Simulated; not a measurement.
# CuO (Tenorite) under changes of volume

One of the cells (10.135 Å³/atom); the others are scaled copies at fixed shape and fractional positions:

```
CELL_PARAMETERS angstrom
2.34185 -1.71130 0.00000
2.34185 1.71130 0.00000
-0.85003 0.00000 5.05787
ATOMIC_POSITIONS crystal
Cu 0.50000 0.00000 0.50000
Cu 0.00000 0.50000 0.00000
O 0.41840 0.58160 0.75000
O 0.58160 0.41840 0.25000
```

- Program: an electronic-structure code
- Functional: PBE
- Potentials or basis: SSSP efficiency PAW
- Cutoff: 1225 eV
- Density cutoff: 12245 eV
- k mesh: 10 × 10 × 5
- Occupations: fermi-dirac, width 0.05 eV
- Spin: no spin polarisation

| volume (Å³/atom) | energy over the lowest point (meV/atom) | pressure (GPa) | largest force (eV/Å) |
| --- | --- | --- | --- |
| 9.527 | ? | ? | ? |
| 9.730 | 31.09 | 14.4 | 0.113 |
| 9.932 | 15.82 | 9.9 | 0.186 |
| 10.135 | 5.92 | 5.9 | 0.252 |
| 10.338 | 0.81 | 2.3 | 0.312 |
| 10.540 | 0.00 | -0.9 | 0.368 |
| 10.743 | 3.03 | -3.8 | 0.419 |

Q: What does the run at 9.527 Å³/atom give?

A: Energy over the lowest point 52.34 meV/atom; pressure 19.4 GPa; largest force 0.035 eV/Å.

Worked out: A Birch-Murnaghan fit of order 3 (a polynomial in V^(-2/3)) to the other rows has its minimum at 10.48 Å³/atom with B0 = V·E''(V) = 162 GPa and B' = 4.9 at fixed shape and positions, which overstates the stiffness. It gives 52.49 meV/atom at 9.527 Å³/atom, against the run's 52.34, and -dE/dV = 19.5 GPa, against 19.4.

Energies are extrapolated to zero smearing.

Caveats: the run has no spin polarisation.

Timing: 7 timed runs behind this (PBE single point; inputs of 4 atoms) needed 12 to 18 s of wall time each (median 16 s), on 2 threads of Arm Neoverse V1. Launch command: `dft run input.yaml --threads 2 --pin off --max-ram 5120MiB --backend cpu --events-out ev --progress --plain --runs-dir out`. The hosts were shared, and the program was a development build.
